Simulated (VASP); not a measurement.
Set up this calculation in VASP 6.6.1, as the native input.

```yaml
Task: relaxation of cell and atoms
Functional: PBE
Potentials_or_basis: VASP PAW PBE potentials, release 64 (Sc_sv, S)
Cutoff: 520 eV
k_mesh: 9 × 9 × 9
Occupations: gaussian, width 0.1 eV
Spin: no spin polarisation
Further_INCAR_settings: ALGO = Normal; EDIFF = 1e-07; IBRION = 2; POTIM = 0.3; EDIFFG = -0.005; NSW = 60; ISIF = 3
```

The structure of ScS lies in POSCAR:

```
ScS                                     
1.0
   -0.0000000000      2.6105056517      2.6105056517
    2.6105056517      0.0000000000      2.6105056517
    2.6105056517      2.6105056517     -0.0000000000
  Sc              S             
     1     1
Direct
     0.5000000000000000    0.5000000000000000    0.5000000000000000
     0.0000000000000000    0.0000000000000000    0.0000000000000000
```

One way to write it, as run:

INCAR

```
PREC = Accurate
ENCUT = 520
EDIFF = 1E-7
ISMEAR = 0
SIGMA = 0.1
LREAL = F
LASPH = T
NELM = 120
ALGO = Normal
ISIF = 3
LWAVE = F
LCHARG = F
GGA = PE
IBRION = 2
NSW = 60
EDIFFG = -0.005
POTIM = 0.3
```

KPOINTS

```
regular mesh
0
Gamma
  9 9 9
```

Potentials or basis: VASP PAW PBE potentials, release 64 (Sc_sv, S).

The run is started by

```bash
$ cat potpaw_PBE.64/Sc_sv/POTCAR potpaw_PBE.64/S/POTCAR > POTCAR
$ mpirun -np 1 vasp_std > vasp.out
```

It gave:

```json
{
  "Pressure after relaxing": "0.0 GPa",
  "Band gap on the k mesh": "none (metal or under the smearing width)"
}
```

Caveat: the relaxation stopped at its first step, so nothing moved.

Run time: 11 s on 1 thread of Intel(R) Xeon(R) Platinum 8488C (Sapphire Rapids) (shared host), peak memory 0.16 GiB.
